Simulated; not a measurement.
# SiO2 (I-42d): relaxation of cell and atoms with r2SCAN

Aim: the relaxation of cell and atoms of SiO2 with r2SCAN.

Everything below comes from runs of the program. Logs are shortened: lines on timing, memory, paths and dates and some standing lists are left out, and cuts for length are marked.

## (1) The structure

The structure is tetragonal, space group I-42d (No. 122). Conventional cell: a = 4.955 Å, b = 4.955 Å, c = 7.311 Å, α = 90.00°, β = 90.00°, γ = 90.00°. Si (site symmetry -4) is surrounded by 4 O at 1.61 Å. Around O (site symmetry 2) lie 2 Si at 1.61 Å.

The cell comes from a database or a generator and needn't be the stable form of this composition.

## (2) Relaxation of cell and atoms, r2SCAN

input.yaml

```yaml
crystal:
  lattice:
    - [-2.4772904627, 2.4772904627, 3.6556712422]
    - [2.4772904627, -2.4772904627, 3.6556712422]
    - [2.4772904627, 2.4772904627, -3.6556712422]
  atoms:
    - { symbol: Si, position: [0.75, 0.25, 0.5] }
    - { symbol: Si, position: [0.0, 0.0, 0.0] }
    - { symbol: O, position: [0.875, 0.02821387, 0.65321387] }
    - { symbol: O, position: [0.77821387, 0.125, 0.15321387] }
    - { symbol: O, position: [0.97178613, 0.625, 0.84678613] }
    - { symbol: O, position: [0.375, 0.22178613, 0.34678613] }
hamiltonian:
  xc: r2scan
  pseudopotentials: { kind: paw }
kpoints:
  mp_grid: { grid: [8, 8, 8] }
scf:
  occupations: { method: fermi_dirac, width: 0.05 }
output:
  forces: true
  stress: true
  eigenvalues: true
relax:
  f_tol: 0.01
  max_steps: 40
  cell: { stress_tol: 0.05 }
```

Potentials or basis: built-in PAW.

Run with:

```bash
dft run input.yaml --threads 2 --pin off --max-ram 5632MiB --backend cpu --events-out ev --progress --plain --runs-dir out
```

Output:

```text
Warning: RAYON_NUM_THREADS=2 ignored (pool sized by the plan → 2); use --threads N
Engine: dft, x86_64-unknown-linux-gnu
Pseudopotentials: kind: paw
Pseudopotential: Si, paw, valence charge 4, recommended cutoff 500 eV (meta_gga), Si.paw
Pseudopotential: O, paw, valence charge 6, recommended cutoff 500 eV (meta_gga), O.paw
Functional definition: r2SCAN
  parameter k0 = 0.174
  parameter k1 = 0.065
  parameter a1 = 4.9479
  exchange = r2scan_x(k0 = k0, k1 = k1, a1 = a1)
  correlation = r2scan_c
Crystal: 6 atoms, lattice volume = 89.739 Å³
Basis set: ecut = 500 eV, 2269 PW (Γ), exchange–correlation on 160×160×160 points (64 copies of the dense FFT grid, shifted against one another)
Bands: 22, of which v1, the nominal top of the filled ones, is band 16 counted from 1 (15 counted from 0)
Symmetry: 8 space group operations
Space group: I-42d (ITA 122), of the structure as read, at distance tolerance 4.5e-5 Å
k-points: 59 of 512 (time reversal used)
Non-local potential: Si, projectors of the file, l = 0: 2, l = 1: 2, l = 2: 2
Non-local potential: O, projectors of the file, l = 0: 2, l = 1: 2, l = 2: 1
PAW form: soft (Blöchl's): semilocal exchange-correlation on the pseudo side does not see the compensation charge
PAW frozen core: Si, regenerated for the run's functional (the file was generated under x = pbe(κ = 0.804, μ = 0.2195149727645171), c = pbe(β = 0.06672455060314922))
PAW frozen core: O, regenerated for the run's functional (the file was generated under x = pbe(κ = 0.804, μ = 0.2195149727645171), c = pbe(β = 0.06672455060314922))
PAW one-centre angular grid: Si, 302 points (default); XC on 160 Gauss nodes
PAW one-centre angular grid: O, 302 points (default); XC on 160 Gauss nodes
Initial density: superposition of atomic densities (neutral atoms: chi_scale 0, normalization atom), corrected by the library's trained network
Initial wavefunctions: pseudopotential atomic-orbital guess
Functional: x = r2scan, c = r2scan; τ floored in thin density (d = 2e-4 eV/Å³)
SCF iter   1: F=—  HF=-3559.992077 eV  |F-HF|=—  |Δ(HF+E_count)|=         —  Δρ=7.07e-3  dr2=4.46e-2  dr2_τ=5.33e-1  ethr=1.77e-3  ⟨swp⟩=6.9  Hψ=7836  notcnv=0  defer=5
preconditioner: auto → none  [insulator: Δε(μ)=6.597 eV  Ē_g=17.894 eV  σ=0.050 eV  W_gap=1.00  n_scr=14 (ndim 8)  ℏωp=22.2 eV  f_vac=0.252  D(μ)=0.00/eV (n_scr^D=0)  ε∞_Penn≈2.5]
SCF iter   2: F=—  HF=-3560.158735 eV  |F-HF|=—  |Δ(HF+E_count)|=   1.67e-1  Δρ=4.35e-3  dr2=6.54e-3  dr2_τ=1.47e-3  ethr=1.39e-4  ⟨swp⟩=3.0  Hψ=3210  notcnv=0  defer=94
SCF iter   3: F=—  HF=-3560.158546 eV  |F-HF|=—  |Δ(HF+E_count)|=   1.90e-4  Δρ=1.48e-3  dr2=1.01e-3  dr2_τ=1.10e-4  ethr=2.05e-5  ⟨swp⟩=2.1  Hψ=2151  notcnv=0  defer=94
SCF iter   4: F=—  HF=-3560.158525 eV  |F-HF|=—  |Δ(HF+E_count)|=   2.10e-5  Δρ=2.21e-4  dr2=3.04e-5  dr2_τ=2.79e-6  ethr=3.16e-6  ⟨swp⟩=3.0  Hψ=2384  notcnv=0  defer=94
SCF iter   5: F=—  HF=-3560.158515 eV  |F-HF|=—  |Δ(HF+E_count)|=   9.76e-6  Δρ=5.01e-5  dr2=1.62e-6  dr2_τ=1.13e-7  ethr=9.49e-8  ⟨swp⟩=2.0  Hψ=2107  notcnv=0  defer=94
SCF iter   6: F=-3560.158515 eV  HF=-3560.158515 eV  |F-HF|=2.14e-9  |Δ(HF+E_count)|=   4.22e-7  Δρ=1.10e-5  dr2=8.20e-8  dr2_τ=2.96e-9  ethr=3.13e-10  ⟨swp⟩=9.2  Hψ=7059  notcnv=0
SCF 1 converged in 6 iterations: F = -3560.158515 eV  dr2 = 8.20e-8
relax step   1: F+E_penalty+E_count = -3560.15851517 eV  Δ(F+E_penalty+E_count) = +0.000e0 eV  max|allowed force component| = 6.964e-3 eV/Å  Δτ_max = 0.0000 Å  P = +0.029 GPa  Ω = 89.739 Å³  (6 SCF iters, dr2 threshold 1.00e-7 eV, accepted)
Crystal: 6 atoms, lattice volume = 89.733 Å³
Initial density: handed on by an earlier stage of this run
Initial wavefunctions: those handed on with the density
iter 1 solved again at ethr=2.72e-9 eV; its pass at ethr=3.10e-3 eV (dr2=8.71e-7 eV) is discarded
SCF iter   1: F=—  HF=-3560.158525 eV  |F-HF|=—  |Δ(HF+E_count)|=         —  Δρ=4.03e-5  dr2=1.02e-6  dr2_τ=1.53e-5  ethr=2.72e-9  ⟨swp⟩=3.0  Hψ=7341  notcnv=0
preconditioner: auto → none  [insulator: Δε(μ)=6.546 eV  Ē_g=17.810 eV  σ=0.050 eV  W_gap=1.00  n_scr=14 (ndim 8)  ℏωp=22.2 eV  f_vac=0.254  D(μ)=0.00/eV (n_scr^D=0)  ε∞_Penn≈2.6]
SCF iter   2: F=—  HF=-3560.158526 eV  |F-HF|=—  |Δ(HF+E_count)|=   1.42e-6  Δρ=2.11e-5  dr2=2.07e-7  dr2_τ=1.69e-8  ethr=2.72e-9  ⟨swp⟩=2.0  Hψ=2242  notcnv=0
SCF iter   3: F=—  HF=-3560.158526 eV  |F-HF|=—  |Δ(HF+E_count)|=   7.87e-9  Δρ=6.68e-6  dr2=2.58e-8  dr2_τ=4.13e-9  ethr=6.48e-10  ⟨swp⟩=2.1  Hψ=1959  notcnv=0
SCF iter   4: F=-3560.158526 eV  HF=-3560.158526 eV  |F-HF|=4.43e-10  |Δ(HF+E_count)|=   4.39e-9  Δρ=2.48e-6  dr2=2.15e-9  dr2_τ=2.04e-10  ethr=2.12e-11  ⟨swp⟩=5.0  Hψ=4596  notcnv=0
SCF 2 converged in 4 iterations: F = -3560.158526 eV  dr2 = 2.15e-9
relax step   2: F+E_penalty+E_count = -3560.15852645 eV  Δ(F+E_penalty+E_count) = -1.128e-5 eV  max|allowed force component| = 6.077e-3 eV/Å  Δτ_max = 0.0003 Å  P = +0.017 GPa  Ω = 89.733 Å³  energy of the carried Pulay correction = +2.011e-6 eV  (4 SCF iters, dr2 threshold 6.78e-9 eV, accepted)
Initial wavefunctions: pseudopotential atomic-orbital guess (no wavefunctions were taken with the density)
iter 1 solved again at ethr=1.10e-7 eV; its pass at ethr=3.10e-3 eV (dr2=3.53e-5 eV) is discarded
SCF iter   1: F=—  HF=-3560.158525 eV  |F-HF|=—  |Δ(HF+E_count)|=         —  Δρ=3.65e-5  dr2=2.34e-8  dr2_τ=3.17e-10  ethr=1.10e-7  ⟨swp⟩=3.2  Hψ=11511  notcnv=0
SCF iter   2: F=—  HF=-3560.158529 eV  |F-HF|=—  |Δ(HF+E_count)|=   4.09e-6  Δρ=1.83e-5  dr2=6.02e-9  dr2_τ=1.63e-7  ethr=7.32e-11  ⟨swp⟩=3.1  Hψ=2661  notcnv=0
SCF iter   3: F=—  HF=-3560.158524 eV  |F-HF|=—  |Δ(HF+E_count)|=   5.51e-6  Δρ=2.74e-6  dr2=2.43e-9  dr2_τ=2.16e-9  ethr=1.88e-11  ⟨swp⟩=2.0  Hψ=2240  notcnv=0
SCF iter   4: F=-3560.158524 eV  HF=-3560.158524 eV  |F-HF|=1.01e-9  |Δ(HF+E_count)|=   6.12e-8  Δρ=3.45e-7  dr2=3.21e-11  dr2_τ=4.02e-11  ethr=1.00e-12  ⟨swp⟩=5.2  Hψ=6596  notcnv=0
SCF 3 converged in 4 iterations: F = -3560.158524 eV  dr2 = 3.21e-11
relax step   3: F+E_penalty+E_count = -3560.15852385 eV  Δ(F+E_penalty+E_count) = +2.604e-6 eV  max|allowed force component| = 6.102e-3 eV/Å  Δτ_max = 0.0000 Å  P = +0.017 GPa  Ω = 89.733 Å³  stress off target by 3.32e-2 GPa  SCF on the basis re-selected at this cell (its energy is not comparable with the rows above)  (4 SCF iters)
basis re-selected at this cell: Δ(F+E_penalty+E_count) = +2.604e-6 eV, ΔP = +0.000 GPa vs the last step (what re-selecting the basis moved, of the pressure what is left beyond the Pulay correction that the steps carried, after the strain that the cell walked since its last selection, with what the two solves' SCF thresholds leave and, on support functions, any second-order correction that the steps lacked; it is no measure of the basis error at this ecutwfc). This SCF's stress stands 3.32e-2 GPa from its target on what of the cell is left free (relax.cell.stress_tol is 5.00e-2 GPa) and its largest allowed force component is 6.10e-3 eV/Å (relax.f_tol is 1.00e-2 eV/Å): within both
SCF converged after 4 iterations
Free energy (F): -3560.158524 eV
Harris-Foulkes:  -3560.158524 eV  (|F-HF|=1.01e-9)
Internal energy: -3560.158524 eV  (E = F + TS)
E sigma→0 (E₀):  -3560.158524 eV
Fermi energy:    3.693325 eV
--- Per-component energies (eV) ---
  E_band       = -212.246947
  E_kinetic    = 810.224132
  E_local      = -2349.101283  (includes V_loc(G=0)·N_el)
  E_nonlocal   = 236.033950
  E_hartree    = 872.976596
  E_xc         = -400.044785
  E_vxc        = -529.734254  (∫ρ·V_xc dr)
  E_paw        = -1683.820189  (= ΣΔE_a)
  E_vpaw       = -159.135769  (= ΣTr[D̂ρ^β])
  E_aug_tail   = 0.004119  (compensation charges beyond the density's cutoff)
  E_vtau       = 33.508787  (kinetic-family band-sum trace: ∫τ·v_τ [+ j·A + Jᵃ·Aᵃ] dr)
  E_ewald      = -1046.150434
  E_core_change = -0.280630  (= ΣΔE_core)
  E_smearing   = -0.000000  (= −TS)
  E_closure    = 0.000000  (closes the sum)
  Σ components = -3560.158524   (vs F -3560.158524, Δ=0.00e0)
--- Forces (eV/Å), atoms counted from 1 ---
  atom   1  Si     0.00000000     0.00000000    -0.00000000
  atom   2  Si     0.00000000    -0.00000000     0.00000000
  atom   3  O     -0.00610160     0.00000000     0.00000000
  atom   4  O     -0.00000000    -0.00610160     0.00000000
  atom   5  O     -0.00000000     0.00610160     0.00000000
  atom   6  O      0.00610160    -0.00000000     0.00000000
  max |Σ_I F_I| component: 1.73e-18 eV/Å
--- Stress (GPa, compression-positive) ---
        0.009215      -0.000000       0.000000
       -0.000000       0.009215       0.000000
        0.000000       0.000000       0.033208
  P = ⅓ Tr σ = 0.0172 GPa (0.172 kbar)
--- Band table (eV; the first three rows and the last of 59) ---
  k-point 0: bands = ["-19.8493", "-17.8032", "-17.8032", "-17.7442", "-8.9480", "-5.2478", "-5.2478", "-4.9807", "-2.2512", "-1.8164", "-1.2858", "-1.2858", "-1.2342", "-0.3668", "0.3337", "0.3337", "6.8795", "10.0597", "12.0239", "12.0440", "12.0440", "13.1873"]
  k-point 1: bands = ["-19.7855", "-17.9032", "-17.8068", "-17.7518", "-8.7892", "-5.3884", "-5.1683", "-4.8942", "-2.2909", "-1.7616", "-1.4743", "-1.2956", "-1.2903", "-0.3399", "0.2847", "0.2870", "7.2164", "10.2742", "11.4478", "11.8441", "12.6264", "12.8496"]
  k-point 2: bands = ["-19.5998", "-18.1728", "-17.8144", "-17.7720", "-8.3475", "-5.7449", "-4.9582", "-4.7305", "-2.3970", "-1.8475", "-1.6496", "-1.4691", "-1.2647", "-0.3235", "0.1587", "0.1754", "8.0951", "10.7680", "11.1110", "11.4551", "12.6124", "12.8798"]
  k-point 58: bands = ["-18.9316", "-18.9316", "-17.8347", "-17.8347", "-6.8040", "-6.8040", "-4.6574", "-4.6574", "-2.1886", "-2.1886", "-1.7694", "-1.7694", "-1.1683", "-1.1683", "0.0099", "0.0099", "9.9567", "9.9567", "11.4842", "11.4842", "12.9819", "12.9819"]
--- Relaxed structure (2 steps of the walk, 2 accepted, 1 SCFs on fresh bases) ---
  F+E_penalty+E_count = -3560.15852385 eV   max|allowed force component| = 6.102e-3 eV/Å   (the final SCF, on the basis selected at the relaxed cell)
  cell:  # Å, volume = 89.7333 Å³
    - [-2.4770391020150284, 2.4770391020150284, 3.6561832389190427]
    - [2.4770391020150284, -2.4770391020150284, 3.6561832389190427]
    - [2.4770391020150284, 2.4770391020150284, -3.6561832389190427]
  atoms:
    - { symbol: Si, position: [0.75, 0.24999999999999997, 0.5] }
    - { symbol: Si, position: [1.823568580286421e-21, 2.4294813897803944e-36, 1.8235685802864234e-21] }
    - { symbol: O, position: [0.8749999999999999, 0.02815643429062499, 0.6531564342906249] }
    - { symbol: O, position: [0.778156434290625, 0.12499999999999989, 0.15315643429062498] }
    - { symbol: O, position: [0.9718435657093748, 0.6249999999999999, 0.8468435657093749] }
    - { symbol: O, position: [0.375, 0.22184356570937502, 0.346843565709375] }
```

It took 48 s on 2 threads of Intel Xeon at 2.70GHz, shared host; peak memory 0.66 GiB.

Results:

- Free energy: -3560.1585 eV
- Energy gained by relaxing: 0.0 meV/atom
- Ionic steps: 3
- Pressure after relaxing: 0.0 GPa
- Largest force after relaxing: 0.006 eV/Å
- Band gap on the k mesh: 6.55 eV, direct

Forces in eV/Å, atoms in the order of the input:
```
Si   0.000  0.000  0.000
Si   0.000  0.000  0.000
O   -0.006  0.000  0.000
O    0.000 -0.006  0.000
O    0.000  0.006  0.000
O    0.006  0.000  0.000
```

Final structure:
```
Si O
1.0
    -2.47704    2.47704    3.65618
     2.47704   -2.47704    3.65618
     2.47704    2.47704   -3.65618
Si O
2 4
Direct
  0.75000 0.25000 0.50000
  0.00000 0.00000 0.00000
  0.87500 0.02816 0.65316
  0.77816 0.12500 0.15316
  0.97184 0.62500 0.84684
  0.37500 0.22184 0.34684
```

Levels at points of the mesh, in eV from the valence-band top:
```
              k point  band 12  band 13  band 14  band 15  band 16  band 17  band 18  band 19  band 20  band 21
   (0.00, 0.00, 0.00)    -1.62    -1.57    -0.70     0.00     0.00     6.55     9.73    11.69    11.71    11.71
  (0.00, 0.00, -0.50)    -2.10    -0.99    -0.99    -0.35    -0.35     9.85     9.85    11.24    11.24    12.09
  (0.00, -0.50, 0.00)    -1.65    -1.51    -0.80    -0.50    -0.14     9.06     9.58    10.51    11.20    11.84
(-0.50, -0.50, -0.50)    -2.10    -1.50    -1.50    -0.32    -0.32     9.62     9.62    11.15    11.15    12.65
```

Caveat: the plane-wave basis is chosen anew once the cell has moved, so the energies of steps on either side of that aren't comparable; the PAW data sets come from PBE, with cores solved anew for the run's functional, which leaves a small shift of forces and pressure. r2SCAN opens gaps a little over a GGA but as a rule still falls short of measured ones.
